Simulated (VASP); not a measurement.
Runs of VASP 6.6.1 on ZrPbO3. The structure is cubic, space group Pm-3m (No. 221). The conventional cell has a = 4.209 Å, b = 4.209 Å, c = 4.209 Å, α = 90.00°, β = 90.00°, γ = 90.00°. Around Pb (site symmetry m-3m) lie 12 O at 2.98 Å. Zr (site symmetry m-3m) is surrounded by 6 O at 2.10 Å. O (site symmetry 4/mmm) has 2 Zr at 2.10 Å as nearest neighbours. The cell is a database's computed one.

```tsv
task	level	potentials or basis	spin	U	cell	k mesh	cutoff (eV)	smearing	k-point spacing	other keys	gap on the mesh (eV)	pressure (GPa)
relaxation of cell and atoms	LDA+U	VASP PAW LDA potentials, release 54 (Pb_d, Zr_sv, O)	off	Zr d U = 3 eV	relaxed	6 × 6 × 6	600	gaussian 0.05 eV	-	-	2.30	0.1
single point	PBEsol	VASP PAW PBE potentials, release 64 (Pb_d_GW, Zr_sv_GW, O_GW)	off	-	as given	6 × 6 × 6	550	gaussian 0.05 eV	-	-	2.19	-7.7
electrostatic potential	r2SCAN+D4	VASP PAW PBE potentials, release 64 (Pb_d_GW, Zr_sv_GW, O_GW)	off	-	volume scaled by 1.15	6 × 6 × 6	550	gaussian 0.1 eV	-	-	2.30	(a)
single point	TPSS	VASP PAW PBE potentials, release 64 (Pb, Zr_sv, O)	SOC, no magnetisation	-	as given	-	500	gaussian 0.1 eV	0.3	KSPACING = 0.3; AMIX = 0.2	-	-5.2
```

Q: Estimate the missing entries.

A: (a) -21.6.

Caveats: spin-orbit coupling is left out, which as a rule narrows the gap of such compounds by several tenths of an eV (some runs); the PAW data sets were made with another functional, which shifts forces and pressure a little (some runs).

A k mesh can miss the band edges, and rows without SOC leave out spin-orbit coupling on Pb, Zr.

The runs don't all hold the same shells in valence.

Runs at the PBE level aren't shown here.

Time and hardware: 4 timed runs behind this (inputs of 5 atoms) needed 30 s to 7.1 min of wall time each, on one MPI rank of Intel Xeon 6975P-C (Granite Rapids). Of these: PBEsol single point, 30 s; LDA+U cell relaxation, 54 s; TPSS single point with spin-orbit coupling, 7.1 min. Each time covers all that its run computed. The hosts were shared, so the times are rough.
